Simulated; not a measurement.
# ScPd$_{3}$, one cell by several methods

```
Sc Pd
1.0
     3.96900    0.00000    0.00000
     0.00000    3.96900    0.00000
     0.00000    0.00000    3.96900
Sc Pd
1 3
Direct
  0.00000 0.00000 0.00000
  0.00000 0.50000 0.50000
  0.50000 0.00000 0.50000
  0.50000 0.50000 0.00000
```

Atom numbers follow the list: Sc1, Pd2, Pd3, Pd4.

The cell is COD entry 1523568, as deposited and not checked against the literature; nothing was relaxed.

Spin polarisation is left out, and whether a magnetic state lies lower isn't shown here.

Methods: DFT, PBE, PAW with the program's default frozen-core files, scalar-relativistic; DFT, PBE, all-electron LAPW, scalar-relativistic.

For PAW: a Γ-centred 8×8×8 k mesh, Fermi–Dirac smearing of 0.05 eV, cutoff 420 eV, no spin polarisation. LAPW targets a basis error of 1 meV/atom. The runs share mesh, smearing and spin set-up. Plane-wave (PAW) pressures include the program's estimate of the Pulay term.

Stress and pressure are positive in compression.

Levels count from the Fermi level.

PAW results:

| quantity | PAW |
| --- | --- |
| pressure (GPa) | 4.39 |
| highest filled level at M (eV) | -0.685 |
| lowest empty level at M (eV) | 2.130 |
| highest filled level at X (eV) | -0.772 |
| lowest empty level at X (eV) | 0.138 |

Problem. What does LAPW (all electrons) give for the same quantities?

Solution. 
| quantity | LAPW |
| --- | --- |
| pressure (GPa) | 4.35 |
| highest filled level at M (eV) | -0.685 |
| lowest empty level at M (eV) | 2.129 |
| highest filled level at X (eV) | -0.773 |
| lowest empty level at X (eV) | 0.138 |

Run times: of two timed runs behind this (inputs of 4 atoms), the shorter took 18 s of wall time and the longer 50 s, on one thread of AMD EPYC 9R14 (Zen 4). Launch command: `dft run input.yaml --threads 1 --pin off --max-ram 3072MiB --backend cpu --events-out ev --progress --plain --runs-dir out`. The hosts were shared, and the program was a development build.
